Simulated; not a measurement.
Crystal: YCrO4.

```
CELL_PARAMETERS angstrom
-3.55600 3.55600 3.12550
3.55600 -3.55600 3.12550
3.55600 3.55600 -3.12550
ATOMIC_POSITIONS crystal
Y 0.75000 0.25000 0.50000
Y 0.00000 0.00000 0.00000
Cr 0.25000 0.75000 0.50000
Cr 0.50000 0.50000 0.00000
O 0.66800 0.85000 0.18200
O 0.60000 0.91800 0.68200
O 0.66800 0.48600 0.81800
O 0.23600 0.91800 0.31800
O 0.08200 0.76400 0.68200
O 0.15000 0.33200 0.81800
O 0.08200 0.40000 0.31800
O 0.51400 0.33200 0.18200
```

Base run:

* Program: an electronic-structure code
* Functional: PBE
* Potentials or basis: built-in PAW
* Cutoff: 420 eV (not typed: the program's choice for these potentials)
* k mesh: 6 × 6 × 6
* Occupations: fermi-dirac, width 0.05 eV
* Spin: collinear spin, ferromagnetic start
* Starting moments: [0.0, 0.0, 3.0, 3.0, 0.0, 0.0, 0.0, 0.0, 0.0, 0.0, 0.0, 0.0] μB

Its results: band gap on the k mesh none (metal or under the smearing width); pressure 6.5 GPa; largest force 1.550 eV/Å.

The run is repeated on the same cell with these changes: spin from collinear spin, ferromagnetic start to no spin polarisation. What comes out?

Band gap on the k mesh none (metal or under the smearing width); pressure 5.9 GPa; largest force 1.418 eV/Å.

Caveats: semilocal functionals often make such compounds metallic where correlation or magnetic order opens a gap, which also shifts bond lengths; forces of over 1 eV/Å show positions far from the minimum, so gaps and moduli don't describe the material at rest.

Run times: of two timed runs behind this (PBE single point; inputs of 12 atoms), the shorter took 4.8 s of wall time and the longer 17 s, on 4 threads of Arm Neoverse V1. Launch command: `dft run input.yaml --threads 4 --pin off --max-ram 11264MiB --backend cpu --events-out ev --progress --plain --runs-dir out`. The hosts were shared, and the program was a development build.
